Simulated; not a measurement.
From a trial cell to the properties of ThGeO4 (zircon structure)

**The experiment.** The Crystallography Open Database holds a cell as deposited of tetragonal ThGeO4 (space group I4_1/amd), temperature not stated (1986, doi:10.1016/0022-5088(86)90481-9): a, c = 7.230, 6.539 Å, 14.24 Å³/atom.

Method: PBE, scalar-relativistic; no spin polarisation; PAW, 420 eV, 4×4×4 k-mesh, Gaussian smearing of 0.05 eV; PAW files: the program's generated set soft_2.

The start was a prototype's sites filled with these elements; the Crystallography Open Database holds the compound in this structure.

Starting cell, 8 % over the database's volume:

```cif
data_structure
_symmetry_space_group_name_H-M 'P 1'
_symmetry_Int_Tables_number 1
_cell_length_a 6.2258
_cell_length_b 6.2258
_cell_length_c 6.2258
_cell_angle_alpha 106.902
_cell_angle_beta 106.902
_cell_angle_gamma 114.743
_cell_volume 184.58
loop_
_atom_site_label
_atom_site_type_symbol
_atom_site_fract_x
_atom_site_fract_y
_atom_site_fract_z
_atom_site_occupancy
Ge1 Ge 0.50000 0.50000 0.00000 1
Ge2 Ge 0.25000 0.75000 0.50000 1
Th1 Th 0.75000 0.25000 0.50000 1
Th2 Th 0.00000 0.00000 0.00000 1
O1 O 0.13610 0.32010 0.81600 1
O2 O 0.61390 0.92990 0.68400 1
O3 O 0.24590 0.92990 0.31600 1
O4 O 0.50410 0.32010 0.18400 1
O5 O 0.67990 0.86390 0.18400 1
O6 O 0.07010 0.75410 0.68400 1
O7 O 0.07010 0.38610 0.31600 1
O8 O 0.67990 0.49590 0.81600 1
```

The first steps of the search for zero pressure:

```
run  level  k-mesh                                   kind  V (Å³/atom)  P (GPa)  gap on the mesh (eV)
  1    PBE   4×4×4                             fixed cell        15.38     -7.7                  3.49
  2    PBE   4×4×4  shape and atoms relaxed, volume fixed        15.38     -6.1                  3.73
```

Question: At which volume does PBE reach zero pressure?

Answer: 14.68 Å³/atom, about 4.6 % under the start.

The steps that followed:

```
run  level  k-mesh                                   kind  V (Å³/atom)  P (GPa)  E − E(final) (meV/atom)  gap on the mesh (eV)
  3    PBE   4×4×4  shape and atoms relaxed, volume fixed        14.76     -0.8                        –                  3.86
  4    PBE   4×4×4  shape and atoms relaxed, volume fixed        14.68      0.0                        –                  3.88
  5    PBE   4×4×4  shape and atoms relaxed, volume fixed        14.68      0.0                      0.0                  3.88
```

The cell is relaxed to zero pressure at this level.

The final structure (symmetry read at 0.01 Å). Symmetry: I4_1/amd, No. 141, tetragonal system. The conventional cell has a = 7.308 Å, b = 7.308 Å, c = 6.597 Å, α = 90.00°, β = 90.00°, γ = 90.00°. Ge (site symmetry -4m2) has 4 O at 1.78 Å as nearest neighbours. Th (site symmetry -4m2) has 8 O at 2.37 to 2.50 Å as nearest neighbours. O (site symmetry m) is surrounded by 1 Ge at 1.78 Å. (Neighbours are counted to 15 % beyond the shortest distance.)

- At the final geometry the gap, band path included, is 3.88 eV.
- The equation of state gives B0 = 149 GPa.
- The elastic tensor is positive definite (smallest eigenvalue 18.5 GPa).
- Against the elements' standard states, run alike and uncorrected, the formation energy is -2.77 eV/atom.
- The runs in the table took roughly 6 core-minutes.

**Why it comes out so.**

Within 0.6 eV of the edges the projected states are 95 % O 2p at the top of the valence band and 27 % Ge 4s at the bottom of the conduction band. The conduction edge mixes several shells, so no single label fits the gap.

**Comparison.** The computed cell (7.308, 6.597 Å, 14.68 Å³/atom) differs from the database's by +3.1 % in volume, about +1.0 % in length. PBE usually overestimates volumes by a few per cent. Spin–orbit coupling, left out, also moves the volume of such heavy elements' compounds.

Semilocal functionals underestimate band gaps, commonly by a third or more. Scalar-relativistic only: spin–orbit splittings of the heavy atoms' levels are missing.
